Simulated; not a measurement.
# Energy and pressure of NaCoO$_{2}$ against volume, without spin

Method: DFT PBE, scalar-relativistic, plane waves, PAW.

```xyz
4
Lattice="1.4689 0.8481 5.2476 -1.4689 0.8481 5.2476 0.0000 -1.6962 5.2476" Properties=species:S:1:pos:R:3 pbc="T T T"
Na    0.0000    0.0000    0.0000
Co    0.0000    0.0000    7.8714
O     0.0000    0.0000    3.6302
O     0.0000    0.0000   12.1126
```

- plane-wave cutoff: 420 eV
- Γ-centred k-mesh: 12×12×12
- occupation rule: Gaussian smearing, 0.02 eV
- spin treatment: unpolarised

The cell is scaled evenly at fixed fractional positions, V₀ being the volume of the cell shown; start: no spin polarisation. Energies are extrapolated to zero smearing. A spin-polarised state can lie lower, at larger volumes above all.

```csv
V/V₀,E above lowest (meV/atom),P (GPa)
1.000,0.0,-3.7
1.057,26.2,-11.0
1.132,93.7,-17.7
1.226,?,?
```

**Question.** Fill in the withheld rows.

**Answer.** The withheld rows:

```csv
V/V₀,E above lowest (meV/atom),P (GPa)
1.226,211.6,-22.7
```

Cost: 4 runs of about 0.66 core-minutes in all, on Arm Neoverse V2 (shared hosts).